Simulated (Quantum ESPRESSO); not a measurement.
Crystal: PdRh.

```
Pd Rh
1.0
     1.37921    0.79629    4.49525
    -1.37921    0.79629    4.49525
     0.00000   -1.59258    4.49525
Pd Rh
1 1
Direct
  0.00000 0.00000 0.00000
  0.50000 0.50000 0.50000
```

The cell comes from a database or a generator and needn't be the stable form of this composition.

```yaml
Program: Quantum ESPRESSO 7.5
Task: single point
Functional: PBEsol
Potentials_or_basis: GBRV 1.5 PBEsol
Cutoff: 612 eV
Density_cutoff: 4898 eV
k_mesh: 11 × 11 × 11
Occupations: fermi-dirac, width 0.05 eV
Spin: no spin polarisation
```

On this cell: pressure -11.3 GPa; largest force under 0.003 eV/Å; band gap on the k mesh none (metal or under the smearing width).

The same run follows on a disturbed copy (atoms moved at random, drawn with an rms of 0.05 Å):

```
Pd Rh
1.0
     1.37921    0.79629    4.49525
    -1.37921    0.79629    4.49525
     0.00000   -1.59258    4.49525
Pd Rh
1 1
Direct
  0.00684 0.99841 0.98994
  0.51873 0.48801 0.49523
```

Task: What changes?

Result: The energy (extrapolated to zero smearing) moves by +2.8 meV/atom; pressure -11.1 GPa; largest force 0.287 eV/Å; band gap on the k mesh none (metal or under the smearing width).

Forces on the atoms (eV/Å):
```
Pd   0.087 -0.021  0.273
Rh  -0.087  0.021 -0.273
```

Stress tensor (GPa, compression positive):
```
-11.48  -0.05   0.10
 -0.05 -11.51  -0.05
  0.10  -0.05 -10.40
```

Timing: of two timed runs behind this (PBEsol single point; inputs of 2 atoms), the shorter needed 81 s of wall time and the longer 5.2 min, on 2 MPI ranks of Arm Neoverse V1. Launch command of the longer: `OMP_NUM_THREADS=1 mpirun -n 2 pw.x -nk 2 -in pw.in > pw.out`. The hosts were shared, so the times are rough.
